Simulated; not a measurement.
CsAu: the effect of functional

CsAu:

```
Au Cs
1.0
     4.17108    0.00000    0.00000
     0.00000    4.17108    0.00000
     0.00000    0.00000    4.17108
Au Cs
1 1
Cartesian
  0.0000 0.0000 0.0000
  2.0855 2.0855 2.0855
```

The cell isn't the ideal one: volume scaled by 0.94.

Alike in all runs:

- Program: an electronic-structure code
- Task: single point
- Potentials or basis: all-electron LAPW, scalar-relativistic
- Cutoff: 129 eV (chosen from the basis error)
- Basis error allowed: 0.001 eV/atom
- k mesh: 6 × 6 × 6
- Occupations: fermi-dirac, width 0.05 eV
- Spin: no spin polarisation

```csv
functional,gap on the mesh (eV),pressure (GPa)
LDA,0.81,-1.5
PBEsol,0.80,-0.1
r2SCAN,?,?
```

Question: What does the run with functional r2SCAN give?

Answer: gap on the mesh 1.22 eV; pressure 1.2 GPa.

Caveats: spin-orbit coupling is left out, which moves the levels of the heavy elements.

A k mesh can miss the band edges.

Time and hardware: 3 timed runs behind this (inputs of 2 atoms) took 4 to 5.8 s of wall time each, on one thread of Intel Xeon 6975P-C (Granite Rapids). The hosts were shared, and the program was a development build.
